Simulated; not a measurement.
**HgF₂, one cell by several methods**

```xyz
3
Lattice="0.0000 2.7700 2.7700 2.7700 0.0000 2.7700 2.7700 2.7700 0.0000" Properties=species:S:1:pos:R:3 pbc="T T T"
Hg    0.0000    0.0000    0.0000
F     1.3850    1.3850    1.3850
F     4.1550    4.1550    4.1550
```

Atoms are numbered in the order listed.

The geometry is COD entry 1010580, unchecked; take it as a test cell. It is an old determination, and later ones may differ.

Spin–orbit coupling is left out, though it moves levels of the heavy atoms by tenths of an eV or more.

Levels of theory: DFT, PBE, PAW with the program's default frozen-core files, scalar-relativistic; DFT, PBE, all-electron PAW with datasets made for the crystal, scalar-relativistic; DFT, PBE, all-electron LAPW, scalar-relativistic.

For PAW: a Γ-centred 8×8×8 k mesh, Fermi–Dirac smearing of 0.02 eV, cutoff 420 eV, no spin polarisation. The crystal-made all-electron datasets (AE datasets) take a cutoff of 320 eV at this cell. LAPW targets a basis error of 0.5 meV/atom. The runs share mesh, smearing and spin set-up. Plane-wave (PAW) pressures include the program's estimate of the Pulay term.

Stress and pressure are positive in compression.

Levels count from the top of the valence band.

```tsv
quantity	PAW	AE datasets	LAPW
pressure (GPa)	?	5.46	5.45
band gap (eV)	0.939	0.937	0.937
highest filled level at X (eV)	-0.209	-0.208	-0.208
lowest empty level at X (eV)	5.275	5.278	5.278
highest filled level at Γ (eV)	0.000	0.000	0.000
lowest empty level at Γ (eV)	0.939	0.937	0.937
highest filled level at W (eV)	-0.139	-0.138	-0.138
lowest empty level at W (eV)	5.298	5.301	5.301
```

Give the missing entry: row "pressure (GPa)", column "PAW".

5.53.

Timing: 3 timed runs behind this (inputs of 3 atoms) needed 19 to 34 s of wall time each, on one thread (processor not recorded). Launch command: `dft run input.yaml --threads 1 --pin off --max-ram 3072MiB --backend cpu --events-out ev --progress --plain --runs-dir out`. The program was a development build.
